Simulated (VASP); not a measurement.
# BaSn2 (P-3m1) in VASP: further runs, part 2 of 2

VASP 6.6.1. Earlier steps stand in the parts before.

## (3) Relaxation of cell and atoms, PBE

This run uses another cell than the first one, of 36.73 Å³/atom, 1.060 times its volume.

File INCAR:

```
SYSTEM = BaSn2
PREC = Accurate
ENCUT = 300
EDIFF = 1E-7
ISMEAR = 1
SIGMA = 0.1
LREAL = .FALSE.
LASPH = .TRUE.
NELM = 80
ALGO = Normal
ISIF = 3
LWAVE = .FALSE.
LCHARG = .FALSE.
GGA = PE
IBRION = 2
NSW = 90
EDIFFG = -0.005
```

File KPOINTS:

```
Automatic mesh
0
G
  5 5 4
  0 0 0
```

File POSCAR:

```
BaSn2                                   
1.0
    4.7788565618      0.0000000000     -0.0000000000
   -2.3894282809      4.1386111835      0.0000000000
   -0.0000000000     -0.0000000000      5.5719820558
  Ba              Sn            
     1     2
Direct
     0.0000000000000000    1.0000000000000000    0.5000000000000000
     0.6666666667000030    0.3333333332999970    0.8969573769435635
     0.3333333332999970    0.6666666667000030    0.1030426230564366
```

Potentials or basis: VASP PAW PBE potentials, release 64 (Ba_sv, Sn).

Started as:

```bash
$ cat potpaw_PBE.64/Ba_sv/POTCAR potpaw_PBE.64/Sn/POTCAR > POTCAR
$ mpirun -np 1 vasp_std > vasp.out
```

OUTCAR:

```text
SYSTEM = BaSn2
   PREC = Accurate
   ENCUT = 300
   EDIFF = 1E-7
   ISMEAR = 1
   LREAL = .FALSE.
   LASPH = .TRUE.
   NELM = 80
   ISIF = 3
   GGA = PE
   IBRION = 2
   NSW = 90
   EDIFFG = -0.005

 ion  position               nearest neighbor table
   1  0.000  0.000  0.500-   2 3.54   3 3.54   3 3.54   2 3.54   2 3.54   3 3.54
   2  0.667  0.333  0.897-   3 2.99   3 2.99   3 2.99   1 3.54   1 3.54   1 3.54
   3  0.333  0.667  0.103-   2 2.99   2 2.99   2 2.99   1 3.54   1 3.54   1 3.54

  LATTYP: Found a hexagonal cell.
 ALAT       =     4.7788565618
 C/A-ratio  =     1.1659655367

  Lattice vectors:

 A1 = (   4.7788565618,   0.0000000000,   0.0000000000)
 A2 = (  -2.3894282809,   4.1386111835,   0.0000000000)
 A3 = (   0.0000000000,   0.0000000000,   5.5719820558)

Analysis of symmetry for initial positions (statically):
=====================================================================
 Subroutine PRICEL returns:
 Original cell was already a primitive cell.

 Routine SETGRP: Setting up the symmetry group for a
 hexagonal supercell.

 Subroutine GETGRP returns: Found 12 space group operations
 (whereof 12 operations were pure point group operations)
 out of a pool of 24 trial point group operations.

The static configuration has the point symmetry D_3d.

Analysis of symmetry for dynamics (positions and initial velocities):
=====================================================================
 Subroutine PRICEL returns:
 Original cell was already a primitive cell.

 Routine SETGRP: Setting up the symmetry group for a
 hexagonal supercell.

 Subroutine GETGRP returns: Found 12 space group operations
 (whereof 12 operations were pure point group operations)
 out of a pool of 24 trial point group operations.

The dynamic configuration has the point symmetry D_3d.
[... 172 lines left out ...]

  FREE ENERGIE OF THE ION-ELECTRON SYSTEM (eV)
  ---------------------------------------------------
  free  energy   TOTEN  =       -11.3008070297 eV

  energy  without entropy=      -11.3025124218  energy(sigma->0) =      -11.30137549

--------------------------------------- Ionic step        2  -------------------------------------------

 number of electron      18.0000003 magnetization

 Free energy of the ion-electron system (eV)
  ---------------------------------------------------
  ext. energy  EPLUGINS =         0.00000000
  ---------------------------------------------------
  free energy    TOTEN  =       -11.30081833 eV

  energy without entropy =      -11.30251315  energy(sigma->0) =      -11.30138327

 E-fermi :   3.6927     XC(G=0):  -8.8984

 val. band max:        3.5415652563   @ k =   0.0000   0.2000   0.2500
 cond. band min:       3.7738937938   @ k =   0.0000   0.0000   0.0000
 fundamental gap:      0.2323285375
 Fermi energy:         3.6926723015

 k-point     1 :       0.0000    0.0000    0.0000
  band No.  band energies     occupation
      1     -24.9192      2.00000
      2     -10.2470      2.00000
      3     -10.0302      2.00000
      4     -10.0302      2.00000
      5      -5.9323      2.00000
      6      -0.4038      2.00000
      7       2.2918      2.00000
      8       2.2918      2.00000
      9       2.2969      2.00000
     10       3.7739      0.01379
     11       5.6161     -0.00000
     12       5.6161     -0.00000
     13       6.1569      0.00000
[... 242 lines left out ...]
  band No.  band energies     occupation
      1     -24.9042      2.00000
      2     -10.2412      2.00000
      3     -10.2236      2.00000
      4     -10.1312      2.00000
      5      -4.2269      2.00000
      6      -3.2212      2.00000
      7       0.8278      2.00000
      8       1.6844      2.00000
      9       1.7653      2.00000
     10       5.1400     -0.00000
     11       5.2019     -0.00000
     12       6.0671      0.00000
     13       6.7178      0.00000

------------------------ aborting loop because EDIFF is reached ----------------------------------------

  FORCE on cell =-STRESS in cart. coord.  units (eV):
  Direction    XX          YY          ZZ          XY          YZ          ZX
  --------------------------------------------------------------------------------------
  -------------------------------------------------------------------------------------
  Total        0.0040204      0.0040204     -0.0014460      0.0000000      0.0000000      0.0000000
  in kB        0.0585073      0.0585073     -0.0210434      0.0000000      0.0000000      0.0000000
  external PRESSURE =       0.0319904 kB  Pullay stress =       0.0000000 kB

 VOLUME and BASIS-vectors are now :
 -----------------------------------------------------------------------------
  energy-cutoff  :      300.00
  volume of cell :      110.10
      direct lattice vectors                 reciprocal lattice vectors
     4.777322263  0.000000000 -0.000000000     0.209322282  0.120852276  0.000000000
    -2.388661132  4.137282442 -0.000000000    -0.000000000  0.241704552  0.000000000
     0.000000000 -0.000000000  5.570171815     0.000000000  0.000000000  0.179527676

 POSITION                                       TOTAL-FORCE (eV/Angst)
 -----------------------------------------------------------------------------------
      0.00000     -0.00000      2.78509         0.000000     -0.000000      0.000000
      2.38866      1.37909      4.99602        -0.000000      0.000000     -0.003404
     -0.00000      2.75819      0.57415        -0.000000     -0.000000      0.003404
 -----------------------------------------------------------------------------------
    total drift:                               -0.000000      0.000000     -0.000000

  FREE ENERGIE OF THE ION-ELECTRON SYSTEM (eV)
  ---------------------------------------------------
  free  energy   TOTEN  =       -11.3008183304 eV

  energy  without entropy=      -11.3025131484  energy(sigma->0) =      -11.30138327

 reached required accuracy - stopping structural energy minimisation
```

OSZICAR:

```text
N       E                     dE             d eps       ncg     rms          rms(c)
DAV:   1     0.776560736818E+02    0.77656E+02   -0.53385E+03   442   0.726E+02
DAV:   2    -0.552120772052E+01   -0.83177E+02   -0.80931E+02   596   0.161E+02
DAV:   3    -0.112320919713E+02   -0.57109E+01   -0.56834E+01   661   0.468E+01
[... 15 lines left out ...]
DAV:   3    -0.113008158355E+02    0.14828E-04   -0.68927E-05   603   0.534E-02    0.467E-03
DAV:   4    -0.113008163557E+02   -0.52016E-06   -0.13304E-06   572   0.697E-03    0.370E-03
DAV:   5    -0.113008178029E+02   -0.14473E-05   -0.57507E-07   547   0.406E-03    0.127E-03
DAV:   6    -0.113008183680E+02   -0.56505E-06   -0.67205E-08   296   0.190E-03    0.521E-04
DAV:   7    -0.113008183304E+02    0.37584E-07   -0.23601E-08   261   0.960E-04
   2 F= -.11300818E+02 E0= -.11301383E+02  d E =-.113007E-04
```

CONTCAR:

```text
BaSn2
   1.00000000000000
     4.7773222634158525    0.0000000000000000   -0.0000000000000000
    -2.3886611317079263    4.1372824421224026   -0.0000000000000000
     0.0000000000000000   -0.0000000000000000    5.5701718152061437
  Ba              Sn
     1     2
Direct
     0.0000000000000000    0.0000000000000000    0.5000000000000000
     0.6666666667000030    0.3333333332999970    0.8969245595410985
     0.3333333332999970    0.6666666667000030    0.1030754404589015

  0.00000000E+00  0.00000000E+00  0.00000000E+00
  0.00000000E+00  0.00000000E+00  0.00000000E+00
  0.00000000E+00  0.00000000E+00  0.00000000E+00
```

Wall time 9.8 s (1 thread of Intel Xeon 6975P-C (Granite Rapids), shared host); peak memory 0.16 GiB.

Results:

```yaml
Free_energy: -11.3008 eV
Relaxed_volume: 36.70 Å³/atom
Relaxed_cell: a = 4.777 Å, b = 4.777 Å, c = 5.570 Å, α = 90.00°, β = 90.00°, γ = 120.00°
Space_group_after_relaxing_to_0.05_Å: P-3m1 (No. 164)
Energy_gained_by_relaxing: 0.0 meV/atom
Ionic_steps: 2
Pressure_after_relaxing: 0.0 GPa
Largest_force_after_relaxing: 0.003 eV/Å
Band_gap_on_the_k_mesh: 0.23 eV, indirect (least direct gap 0.42 eV)
```

Forces in eV/Å, atoms in the order of the input:
```
Ba   0.000  0.000  0.000
Sn   0.000  0.000 -0.003
Sn   0.000  0.000  0.003
```

Final structure:
```
Ba Sn
1.0
     4.77732    0.00000    0.00000
    -2.38866    4.13728    0.00000
     0.00000    0.00000    5.57017
Ba Sn
1 2
Cartesian
  0.0000 0.0000 2.7851
  2.3887 1.3791 4.9960
  0.0000 2.7582 0.5741
```

Caveat: spin-orbit coupling is left out, which moves the levels of the heavy elements; an odd mesh through Γ misses points on the zone boundary, where band edges often lie.
